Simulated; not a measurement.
KFeF3:

```xyz
5
Lattice="4.1198 0.0000 0.0000 0.0000 4.1198 0.0000 0.0000 0.0000 4.1198" Properties=species:S:1:pos:R:3 pbc="T T T"
Fe    0.0000    0.0000    0.0000
K     2.0599    2.0599    2.0599
F     0.0000    0.0000    2.0599
F     0.0000    2.0599    0.0000
F     2.0599    0.0000    0.0000
```

* Program: an electronic-structure code
* Task: relaxation of cell and atoms
* Functional: BLYP
* Potentials or basis: built-in PAW
* Cutoff: 420 eV (not typed: the program's choice for these potentials)
* k mesh: 5 × 5 × 5
* Occupations: fermi-dirac, width 0.05 eV
* Spin: collinear spin, ferromagnetic start
* Starting moments: [3.0, 0.0, 0.0, 0.0, 0.0] μB

At the start: volume 13.98 Å³/atom.

Q: How do energy, volume and symmetry change on relaxing?

A: It ends after 8 steps and the volume is 14.79 Å³/atom (+5.7 %); space group Pm-3m (No. 221, to 0.05 Å); moment 4.00 μB per cell.

Step by step:
| step | energy change (eV) | largest force (eV/Å) | volume (Å³) |
| --- | --- | --- | --- |
| 1 | 0.0000 | 0.0000 | 69.92 |
| 2 | -0.0301 | 0.0000 | 72.29 |
| 3 | -0.0304 | 0.0000 | 73.37 |
| 4 | -0.0301 | 0.0000 | 73.42 |
| 5 | -0.0490 | 0.0000 | 73.42 |
| 6 | -0.0480 | 0.0000 | 73.88 |
| 7 | -0.0477 | 0.0000 | 73.94 |
| 8 | -0.0500 | 0.0000 | 73.94 |

Final structure:
```
Fe K F
1.0
     4.19721    0.00000    0.00000
     0.00000    4.19721    0.00000
     0.00000    0.00000    4.19721
Fe K F
1 1 3
Cartesian
  0.0000 0.0000 0.0000
  2.0986 2.0986 2.0986
  0.0000 0.0000 2.0986
  0.0000 2.0986 0.0000
  2.0986 0.0000 0.0000
```

Caveat: the plane-wave basis is chosen anew once the cell has moved, so the energies of steps on either side of that aren't comparable; the pressure holds a Pulay correction of +0.6 GPa for the finite cutoff; a cell with one magnetic atom can't hold antiferromagnetic order, which such compounds often take; the PAW data sets come from PBE, with cores solved anew for the run's functional, which leaves a small shift of forces and pressure.

Timing: the BLYP cell relaxation behind this (5 atoms in its input) took 14 s of wall time on 2 threads of Arm Neoverse V1, with a peak memory of 0.36 GiB. Command: `dft run input.yaml --threads 2 --pin off --max-ram 5632MiB --backend cpu --events-out ev --progress --plain --runs-dir out`. The host was shared with other jobs. The program was a development build.
